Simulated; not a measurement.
Relaxing HfSn2

The calculation used DFT r2SCAN, scalar-relativistic, plane waves, PAW.

The start is a database structure of HfSn2, space group P6_222 (No. 180).

Input of the last, converged step (default PAW datasets):

```yaml
crystal:
  lattice:
    - [5.4987864143, 0.0, 0.0]
    - [-2.7493932072, 4.7620887248, 0.0]
    - [0.0, 0.0, 7.64252359]
  atoms:
    - { symbol: Hf, position: [0.5, 0.5, 0.33333333] }
    - { symbol: Hf, position: [0.5, 0.0, 0.0] }
    - { symbol: Hf, position: [0.0, 0.5, 0.66666667] }
    - { symbol: Sn, position: [0.1675168, 0.8324832, 0.33333333] }
    - { symbol: Sn, position: [0.1675168, 0.33503361, 0.0] }
    - { symbol: Sn, position: [0.66496639, 0.8324832, 0.66666667] }
    - { symbol: Sn, position: [0.8324832, 0.1675168, 0.33333333] }
    - { symbol: Sn, position: [0.8324832, 0.66496639, 0.0] }
    - { symbol: Sn, position: [0.33503361, 0.1675168, 0.66666667] }
basis:
  ecutwfc: 500
kpoints:
  mp_grid: { grid: [12, 12, 6] }
hamiltonian:
  xc: r2scan
scf:
  occupations: { method: gaussian, width: 0.1 }
output:
  forces: true
  stress: true
  eigenvalues: true
relax:
  adjacent_minimum: "off"
  f_tol: 0.01
  max_steps: 80
  cell: { stress_tol: 0.05 }
```

Launched as:

```bash
dft run input.yaml --threads 4 --pin off --max-ram 10240MiB --backend cpu --events-out ev --progress --plain --runs-dir out
```

Time: 4 min on 4 threads of Intel(R) Xeon(R) Platinum 8375C CPU @ 2.90GHz (Ice Lake), on a shared host, peak memory 2.1 GiB.

End of the output:

```
SCF converged after 3 iterations
Free energy (F): -83433.410126 eV
Harris-Foulkes:  -83433.410126 eV  (|F-HF|=1.46e-11)
Internal energy: -83433.392376 eV  (E = F + TS)
E sigma→0 (E₀):  -83433.401251 eV
Entropy (-TS):   -0.017751 eV (-1.972 meV/atom)
Fermi energy:    15.683633 eV
--- Per-component energies (eV) ---
  E_band       = -402.559744
  E_kinetic    = 2395.193810
  E_local      = -21250.567817  (includes V_loc(G=0)·N_el)
  E_nonlocal   = -3944.046468
  E_hartree    = 10872.135159
  E_xc         = -3097.033843
  E_vxc        = -1507.293888  (∫ρ·V_xc dr)
  E_paw        = -45817.294705  (= ΣΔE_a)
  E_vpaw       = 2076.598720  (= ΣTr[D̂ρ^β])
  E_aug_tail   = -0.000005  (compensation charges beyond the density's cutoff)
  E_vtau       = 83.285575  (kinetic-family band-sum trace: ∫τ·v_τ [+ j·A + Jᵃ·Aᵃ] dr)
  E_ewald      = -22597.154992
  E_core_change = 5.376485  (= ΣΔE_core)
  E_smearing   = -0.017751  (= −TS)
  E_closure    =  0.000000  (closes the sum)
  Σ components = -83433.410126   (vs F -83433.410126, Δ=0.00e0)
--- Forces (eV/Å), atoms counted from 1 ---
  atom   1  Hf     0.00000000     0.00000000     0.00000000
  atom   2  Hf     0.00000000     0.00000000     0.00000000
  atom   3  Hf     0.00000000     0.00000000     0.00000000
  atom   4  Sn     0.00004672    -0.00002697     0.00000000
  atom   5  Sn     0.00000000     0.00005395     0.00000000
  atom   6  Sn    -0.00004672    -0.00002697     0.00000000
  atom   7  Sn    -0.00004672     0.00002697     0.00000000
  atom   8  Sn     0.00000000    -0.00005395     0.00000000
  atom   9  Sn     0.00004672     0.00002697     0.00000000
  max |Σ_I F_I| component: 8.41e-17 eV/Å
--- Stress (GPa, compression-positive) ---
       -0.001587       0.000000       0.000000
        0.000000      -0.001587       0.000000
        0.000000       0.000000      -0.000109
  P = ⅓ Tr σ = -0.0011 GPa (-0.011 kbar)
--- Relaxed structure (3 steps of the walk, 2 accepted, 1 SCFs on fresh bases) ---
  F+E_penalty+E_count = -83433.41012633 eV   max|allowed force component| = 5.395e-5 eV/Å   (the final SCF, on the basis selected at the relaxed cell)
  cell:  # Å, volume = 200.3952 Å³
    - [5.502090, 0.000000, 0.000000]
    - [-2.751045, 4.764950, 0.000000]
    - [0.000000, 0.000000, 7.643659]
  atoms:
    - { symbol: Hf, position: [0.5, 0.500000, 0.333333] }
    - { symbol: Hf, position: [0.5, 0.000000, 0.000000] }
    - { symbol: Hf, position: [0.000000, 0.5, 0.666667] }
    - { symbol: Sn, position: [0.167305, 0.832695, 0.333333] }
    - { symbol: Sn, position: [0.167305, 0.334611, 0.000000] }
    - { symbol: Sn, position: [0.665389, 0.832695, 0.666667] }
    - { symbol: Sn, position: [0.832695, 0.167305, 0.333333] }
    - { symbol: Sn, position: [0.832695, 0.665389, 0.000000] }
    - { symbol: Sn, position: [0.334611, 0.167305, 0.666667] }
```

Total energies depend on the potentials used, so only differences within one code and one set of settings carry meaning.

The result has space group P6_222 (No. 180). Around Hf lie 10 Sn at 3.00–3.18 Å and 4 Hf at 3.75 Å; Sn is coordinated by 5 Hf at 3.00–3.18 Å, 5 Sn at 3.01–3.19 Å and 4 Sn at 3.74–3.76 Å.

Against the elements it lies at -0.26 eV/atom. Energies over the elements count from the elements' standard structures at the same level, with no empirical corrections.

For metals, differences of a few meV/atom aren't resolved. Spin–orbit coupling is left out.

A structure relaxed within its symmetry needn't be a true minimum.